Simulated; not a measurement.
# CsI: a single-point run

Aim: a sound single-point run of CsI. The structure is shown as the input types it.

Computed with an electronic-structure code (DFT, r2SCAN, PAW with the program's default frozen-core files, scalar-relativistic, unless a step's input says otherwise).

## (1) The starting structure

It takes space group Pm-3m (No. 221, cubic). Conventional cell: a = 4.567 Å, b = 4.567 Å, c = 4.567 Å, α = 90.00°, β = 90.00°, γ = 90.00°. Cs (site symmetry m-3m) has 8 I at 3.95 Å in its first shell of neighbours. I (site symmetry m-3m) is surrounded by 8 Cs at 3.95 Å.

Coordinates:

```xyz
2
Lattice="4.5667 0.0000 0.0000 0.0000 4.5667 0.0000 0.0000 0.0000 4.5667" Properties=species:S:1:pos:R:3 pbc="T T T"
Cs    0.0000    0.0000    0.0000
I     2.2833    2.2833    2.2833
```

## (2) The run

The input, input.yaml:

```yaml
crystal:
  lattice:
    - [4.5667, 0.0, 0.0]
    - [0.0, 4.5667, 0.0]
    - [0.0, 0.0, 4.5667]
  atoms:
    - { symbol: Cs, position: [0.0, 0.0, 0.0] }
    - { symbol: I, position: [0.5, 0.5, 0.5] }
kpoints:
  mp_grid: { grid: [1, 1, 1] }
  band_path:
    path:
      - [0.0, 0.0, 0.0]
      - [0.0, 0.5, 0.0]
      - [0.5, 0.5, 0.0]
      - [0.0, 0.0, 0.0]
      - [0.5, 0.5, 0.5]
      - [0.0, 0.5, 0.0]
      - [0.5, 0.5, 0.5]
      - [0.5, 0.5, 0.0]
    npoints: 5
scf:
  occupations: { method: fermi_dirac, width: 0.01 }
  max_iter: 50
hamiltonian:
  xc: r2scan
  pseudopotentials: { kind: paw }
output:
  forces: true
  stress: true
  eigenvalues: true
  efg: { contact_densities: true }
```

Command:

```sh
$ dft run input.yaml --threads 1 --pin off --max-ram 2048MiB --backend cpu --events-out ev --progress --plain --runs-dir out
```

Q: Will this input give a usable result? If not, why, and what should change?

The program finished normally, with warnings (gradients without spin orbit). Convergence says nothing about whether the input makes sense.

In the input, kpoints.mp_grid.grid is [1, 1, 1]. One k-point can't sample the Brillouin zone of so small a cell.

The test: set kpoints.mp_grid.grid to [7, 7, 7].

Of two timed runs behind this (inputs of 2 atoms), the shorter took 4.3 s of wall time and the longer 6.2 s, on one thread of Intel Xeon 6975P-C (Granite Rapids). The hosts were shared, and the program was a development build.
